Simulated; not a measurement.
# CdS (Fm-3m): notebook

One crystal, CdS, is run at these levels: r2SCAN0+D3(BJ)-ATM, LDA, BPBE+D3(BJ), HSE06; tasks: atomic charges, single point, electron localisation function.

Program: an electronic-structure code. These are calculated values, not measurements. Logs are shortened: lines on timing, memory, paths and dates and some standing lists are left out, and cuts for length are marked.

### 1 Starting point

Symmetry: Fm-3m, No. 225, cubic system. The conventional cell has a = 5.506 Å, b = 5.506 Å, c = 5.506 Å, α = 90.00°, β = 90.00°, γ = 90.00°. Around Cd (site symmetry m-3m) lie 6 S at 2.75 Å. Around S (site symmetry m-3m) lie 6 Cd at 2.75 Å.

Measurements of this composition are mostly on another form, of space group No. 186.

### 2 Atomic charges, r2SCAN0+D3(BJ)-ATM

input.yaml reads:

```yaml
crystal:
  lattice: { a: 5.506488, b: 5.506488, c: 5.506488, alpha: 90.0, beta: 90.0, gamma: 90.0 }
  space_group: 225
  reduce_to_primitive: true
  atoms:
    - { symbol: Cd, wyckoff: "4a", position: [0.0, 0.0, 0.0] }
    - { symbol: S, wyckoff: "4b", position: [0.5, 0.0, 0.0] }
hamiltonian:
  xc: r2scan0
  pseudopotentials: { kind: paw, core: small }
  dispersion: d3bjatm
kpoints:
  mp_grid: { grid: [4, 4, 4] }
scf:
  occupations: { method: gaussian, width: 0.01 }
output:
  forces: true
  stress: true
  eigenvalues: true
  bader: true
  populations: true
  write_density: true
  write_potential: true
  elf: true
  volumetric_format: npy
```

Potentials or basis: built-in PAW.

On the command line:

```console
> dft run input.yaml --threads 1 --pin off --max-ram 2560MiB --backend cpu --events-out ev --progress --plain --runs-dir out
```

Output:

```text
Warning: of Cd the run reads no dataset of the core that `hamiltonian.pseudopotentials.core` asks for: this build lists none beside the file that it uses, or the input names that file
Warning: output.stress: scf.convergence.dr2_threshold = 1e-7 eV (the SCF's general default) is looser than the 2e-10 eV advised for a printed stress (1e-10 eV for each atom of the cell: 2). What an SCF threshold leaves in a stress goes as its square root, and in the free energy as the threshold itself, and one threshold admits the most on a small cell: of the crystals measured, under no hybrid functional and no lock of the moments, on runs that ended without the residual-converged pass, on stresses that held no estimate of that error, the worst erred by over 100 MPa in a component at 1e-7 eV an atom and by under 5 at 1e-10. Set scf.convergence.dr2_threshold to 2e-10 eV or tighter. The threshold is an SCF's pass mark: one that does not reach it within its budget of iterations ends unconverged, or closes short of it on a stop that the run arms, and scf.convergence.dr2_threshold's page says what that costs each kind of run
Warning: output.stress: scf.exx.energy_threshold = 1e-6 eV is looser than the 2e-8 eV advised for a stress under a hybrid functional (1e-8 eV for each atom of the cell: 2). Every SCF of the exchange loop can meet its threshold on dr2 while the loop round them stops early: no threshold on dr2 bounds what that leaves in the stress. Set scf.exx.energy_threshold to 2e-8 eV or tighter. The threshold is the loop's pass mark: a loop that does not reach it within its budget of cycles ends unconverged, and scf.exx.energy_threshold's page has the law
Warning: RAYON_NUM_THREADS=1 ignored (pool sized by the plan → 1); use --threads N
crystal.space_group: 225 is read as Fm-3m: the typed cell holds Cd4S4 (Cd 4a, S 4b). Least distances (Å): Cd–Cd 3.894, Cd–S 2.753, S–S 3.894
crystal.space_group generates its sites in this order, which a site index counts, at these fractional coordinates of the primitive cell where crystal.reduce_to_primitive is true, and else of the cell that is read (crystal.supercell repeats the list replica by replica, and crystal.defects acts on that): 0: Cd [0.000000, 0.000000, 0.000000]; 1: S [0.500000, 0.500000, 0.500000];
Engine: dft, aarch64-unknown-linux-gnu
Pseudopotentials: kind: paw
Pseudopotential: Cd, paw, valence charge 20, recommended cutoff 500 eV (meta_gga), Cd.paw
Pseudopotential: S, paw, valence charge 6, recommended cutoff 500 eV (meta_gga), S.paw
Functional definition: r2SCAN0
  parameter a = 0.25
  parameter k0 = 0.174
  parameter k1 = 0.065
  parameter a1 = 4.9479
  exchange = (1 - a)*r2scan_x(k0 = k0, k1 = k1, a1 = a1) + a*exact_x
  correlation = r2scan_c
Crystal: 2 atoms, lattice volume = 41.741 Å³
Basis set: ecut = 500 eV, 1067 PW (Γ), exchange–correlation on 120×120×120 points (64 copies of the dense FFT grid, shifted against one another)
Bands: 17, of which v1, the nominal top of the filled ones, is band 13 counted from 1 (12 counted from 0)
Symmetry: 48 space group operations
Space group: Fm-3m (ITA 225), of the structure as read, at distance tolerance 3.5e-5 Å
k-points: 8 of 64
Non-local potential: Cd, projectors of the file, l = 0: 3, l = 1: 2, l = 2: 2, l = 3: 1
Non-local potential: S, projectors of the file, l = 0: 2, l = 1: 2, l = 2: 2
PAW form: soft (Blöchl's): semilocal exchange-correlation on the pseudo side does not see the compensation charge
PAW frozen core: Cd, regenerated for the run's functional, and the local potential with it (the file was generated under x = pbe(κ = 0.804, μ = 0.2195149727645171), c = pbe(β = 0.06672455060314922))
PAW frozen core: S, regenerated for the run's functional, and the local potential with it (the file was generated under x = pbe(κ = 0.804, μ = 0.2195149727645171), c = pbe(β = 0.06672455060314922))
PAW one-centre angular grid: Cd, 590 points (default); XC on 160 Gauss nodes
PAW one-centre angular grid: S, 302 points (default); XC on 160 Gauss nodes
Initial density: superposition of atomic densities (neutral atoms: chi_scale 0, normalization atom), corrected by the library's trained network
Initial wavefunctions: pseudopotential atomic-orbital guess
Functional: x = r2scan, c = r2scan; τ floored in thin density (d = 2e-4 eV/Å³), warm-up for x = 0.75 r2scan + 0.25 exact, c = r2scan; τ floored in thin density (d = 2e-4 eV/Å³)
SCF iter   1: F=—  HF=-9175.752677 eV  |F-HF|=—  |Δ(HF+E_count)|=         —  Δρ=8.12e-3  dr2=1.86e-2  dr2_τ=1.85e-2  ethr=1.77e-3  ⟨swp⟩=9.6  Hψ=616  notcnv=0
preconditioner: auto → none  [insulator: Δε(μ)=0.726 eV  Ē_g=13.184 eV  σ=0.010 eV  W_gap=1.00  n_scr=14 (ndim 8)  ℏωp=24.4 eV  f_vac=0.007  D(μ)=0.00/eV (n_scr^D=0)]
SCF iter   2: F=—  HF=-9175.764528 eV  |F-HF|=—  |Δ(HF+E_count)|=   1.19e-2  Δρ=4.03e-3  dr2=3.05e-3  dr2_τ=6.11e-4  ethr=7.14e-5  ⟨swp⟩=3.9  Hψ=344  notcnv=0  defer=3
iter 3 solved again at ethr=1.06e-6 eV; its pass at ethr=1.17e-5 eV (dr2=2.76e-4 eV) is discarded
SCF iter   3: F=—  HF=-9175.765971 eV  |F-HF|=—  |Δ(HF+E_count)|=   1.44e-3  Δρ=9.21e-4  dr2=2.79e-4  dr2_τ=3.76e-5  ethr=1.06e-6  ⟨swp⟩=2.5  Hψ=556  notcnv=0
SCF iter   4: F=-9175.765999 eV  HF=-9175.766006 eV  |F-HF|=7.26e-6  |Δ(HF+E_count)|=   3.52e-5  Δρ=1.65e-4  dr2=1.07e-5  dr2_τ=5.49e-7  ethr=1.06e-6  ⟨swp⟩=3.1  Hψ=315  notcnv=0
SCF 1 stopped early in 4 iterations: F = -9175.765999 eV  dr2 = 1.07e-5
Initial density: handed on by an earlier stage of this run
Initial wavefunctions: those handed on with the density
Functional: x = 0.75 r2scan + 0.25 exact, c = r2scan; τ floored in thin density (d = 2e-4 eV/Å³)
Frozen-core exchange: fock
SCF iter   1: F=—  HF=-9175.316957 eV  |F-HF|=—  |Δ(HF+E_count)|=         —  Δρ=3.94e-3  dr2=4.04e-3  dr2_τ=7.61e-4  ethr=4.12e-7  ⟨swp⟩=6.2  Hψ=645  notcnv=0
preconditioner: auto → none  [insulator: Δε(μ)=2.182 eV  Ē_g=15.734 eV  σ=0.010 eV  W_gap=1.00  n_scr=14 (ndim 8)  ℏωp=24.4 eV  f_vac=0.007  D(μ)=0.00/eV (n_scr^D=0)]
SCF iter   2: F=—  HF=-9175.316598 eV  |F-HF|=—  |Δ(HF+E_count)|=   3.59e-4  Δρ=6.63e-4  dr2=8.87e-4  dr2_τ=2.44e-5  ethr=4.12e-7  ⟨swp⟩=4.0  Hψ=421  notcnv=0
SCF iter   3: F=—  HF=-9175.321828 eV  |F-HF|=—  |Δ(HF+E_count)|=   5.23e-3  Δρ=7.55e-4  dr2=2.06e-4  dr2_τ=8.88e-6  ethr=3.03e-7  ⟨swp⟩=4.5  Hψ=439  notcnv=0
SCF iter   4: F=—  HF=-9175.321814 eV  |F-HF|=—  |Δ(HF+E_count)|=   1.37e-5  Δρ=1.88e-4  dr2=3.40e-5  dr2_τ=7.14e-7  ethr=3.03e-7  ⟨swp⟩=3.0  Hψ=313  notcnv=0
SCF iter   5: F=—  HF=-9175.321969 eV  |F-HF|=—  |Δ(HF+E_count)|=   1.55e-4  Δρ=2.05e-4  dr2=1.59e-5  dr2_τ=2.09e-7  ethr=3.09e-8  ⟨swp⟩=4.0  Hψ=373  notcnv=0
SCF iter   6: F=-9175.321966 eV  HF=-9175.321966 eV  |F-HF|=3.73e-8  |Δ(HF+E_count)|=   3.70e-6  Δρ=1.35e-5  dr2=1.61e-6  dr2_τ=9.20e-9  ethr=3.09e-8  ⟨swp⟩=3.0  Hψ=337  notcnv=0
SCF 2 stopped early in 6 iterations: F = -9175.321966 eV  dr2 = 1.61e-6
hybrid outer 1: dexx = +6.184e-3 eV, tail = 1.35e-5 eV
Frozen-core exchange: fock
SCF iter   1: F=—  HF=-9175.322018 eV  |F-HF|=—  |Δ(HF+E_count)|=         —  Δρ=4.40e-5  dr2=3.12e-7  dr2_τ=3.16e-7  ethr=2.60e-7  ⟨swp⟩=3.0  Hψ=307  notcnv=0
preconditioner: auto → none  [insulator: Δε(μ)=2.256 eV  Ē_g=15.721 eV  σ=0.010 eV  W_gap=1.00  n_scr=14 (ndim 8)  ℏωp=24.4 eV  f_vac=0.007  D(μ)=0.00/eV (n_scr^D=0)]
SCF iter   2: F=—  HF=-9175.322018 eV  |F-HF|=—  |Δ(HF+E_count)|=   7.85e-9  Δρ=9.52e-6  dr2=3.27e-8  dr2_τ=6.31e-9  ethr=1.10e-9  ⟨swp⟩=3.8  Hψ=335  notcnv=0
SCF iter   3: F=-9175.322018 eV  HF=-9175.322018 eV  |F-HF|=2.03e-9  |Δ(HF+E_count)|=   1.06e-7  Δρ=3.23e-6  dr2=3.84e-9  dr2_τ=5.35e-10  ethr=4.42e-11  ⟨swp⟩=3.2  Hψ=369  notcnv=0
SCF 3 converged in 3 iterations: F = -9175.322018 eV  dr2 = 3.84e-9
  Residual-converged pass: ⟨swp⟩=2.4  Hψ=222  notcnv=0  max |occ|·‖R‖ = 2.4e-6 eV (tolerance 2.4e-6 eV)  dr2=3.85e-9  dr2_τ=5.35e-10  dr2_onsite=1.83e-10  max |Δocc| = 0.0e0
hybrid outer 2: dexx = +2.104e-7 eV, tail = 1.93e-8 eV, Δε = 2.26e-3 eV (about 1.05e-4 eV left of the loop's levels)
hybrid SCF converged: 2 outer / 9 inner (+4 warm-up), last move |dexx| = 2.10e-7 eV, tail = 1.93e-8 eV
Stability not checked: this state was not tested for a lower state beside it, because the functional holds exact exchange (a hybrid, or Hartree-Fock), whose exchange loop this test does not read (fock_operator; see scf.lower_state_search)
Free energy (F): -9175.322018 eV
Frozen-core exchange: fock
Harris-Foulkes:  -9175.322018 eV  (|F-HF|=2.03e-9)
Internal energy: -9175.322018 eV  (E = F + TS)
E sigma→0 (E₀):  -9175.322018 eV
Fermi energy:    9.377190 eV
--- Per-component energies (eV) ---
  E_band       = -540.785133
  E_kinetic    = 612.803036
  E_local      = -3574.436089  (includes V_loc(G=0)·N_el)
  E_nonlocal   = 64.064709
  E_hartree    = 1656.463923
  E_xc         = -201.071280
  E_vxc        = -258.596198  (∫ρ·V_xc dr)
  E_exx        = -110.558949  (= α·E_x^exact, valence–valence)
  E_paw        = -4665.381017  (= ΣΔE_a)
  E_vpaw       = -490.823859  (= ΣTr[D̂ρ^β])
  E_aug_tail   = 0.000007  (compensation charges beyond the density's cutoff)
  E_vtau       = 14.392098  (kinetic-family band-sum trace: ∫τ·v_τ [+ j·A + Jᵃ·Aᵃ] dr)
  E_ewald      = -2955.687317
  E_disp       = -0.383435  (pairwise vdW)
  E_core_change = -1.135604  (= ΣΔE_core)
  E_smearing   = -0.000000  (= −TS)
  E_closure    = -0.000001  (closes the sum)
  Σ components = -9175.322018   (vs F -9175.322018, Δ=0.00e0)
--- Forces (eV/Å), atoms counted from 1 ---
  atom   1  Cd     0.00000000    -0.00000000     0.00000000
  atom   2  S     -0.00000000     0.00000000    -0.00000000
  max |Σ_I F_I| component: 6.57e-31 eV/Å
--- Stress (GPa, compression-positive) ---
       -4.124849       0.000000      -0.000000
        0.000000      -4.124849       0.000000
        0.000000       0.000000      -4.124849
  P = ⅓ Tr σ = -4.1248 GPa (-41.248 kbar)
--- Band table (eV; the first three rows and the last of 8) ---
  k-point 0: bands = ["-100.4559", "-59.5604", "-59.5604", "-59.5604", "-5.9617", "-0.8875", "-0.8875", "-0.8645", "-0.8645", "-0.8645", "7.5339", "7.5339", "7.5339", "11.2028", "19.6344", "19.6344", "19.6344"]
  k-point 1: bands = ["-100.4559", "-59.5610", "-59.5605", "-59.5605", "-5.4381", "-1.0303", "-1.0303", "-0.9173", "-0.7756", "-0.7756", "4.7731", "7.8717", "7.8717", "13.6436", "17.3449", "17.9905", "17.9905"]
  k-point 2: bands = ["-100.4559", "-59.5618", "-59.5605", "-59.5605", "-4.7641", "-1.1691", "-1.1691", "-1.0433", "-0.6821", "-0.6821", "3.0493", "8.2490", "8.2490", "13.7499", "16.3515", "16.3515", "17.6771"]
  k-point 7: bands = ["-100.4557", "-59.5611", "-59.5611", "-59.5607", "-4.9050", "-1.0130", "-0.8515", "-0.8515", "-0.6212", "-0.0482", "4.8522", "4.8522", "5.4554", "13.6912", "17.3247", "18.0759", "18.0759"]
--- Löwdin populations: 2 sites ---
  site symbol       q [e]
     0     Cd     18.6385
     1      S      7.2029
  spilling = 0.006102 (of n_electrons = 26.000000)
--- Bader charges: 2 sites ---
  site symbol  charge [e]  shift [e]
     0     Cd      1.1075     0.0011
     1      S     -1.1075     0.0011
  estimated error of the sums over rays = 2.3e-4 e
```

Run time: 25 s. Hardware: 1 thread of Arm Neoverse V1, shared host; peak memory 0.72 GiB.

What came out:

* Free energy: -9175.3220 eV
* Pressure: -4.1 GPa
* Band gap on the k mesh: 2.26 eV, indirect (least direct gap 3.67 eV)
* Bader charges: Cd +1.11; S -1.11 e

Caveat: the k mesh is coarse (spacing up to 0.49 Å⁻¹), so the values aren't converged, least of all with exact exchange; the PAW data sets come from PBE, with cores solved anew for the run's functional, which leaves a small shift of forces and pressure; the thresholds are loose for stress.

[end of part 1 of 2]
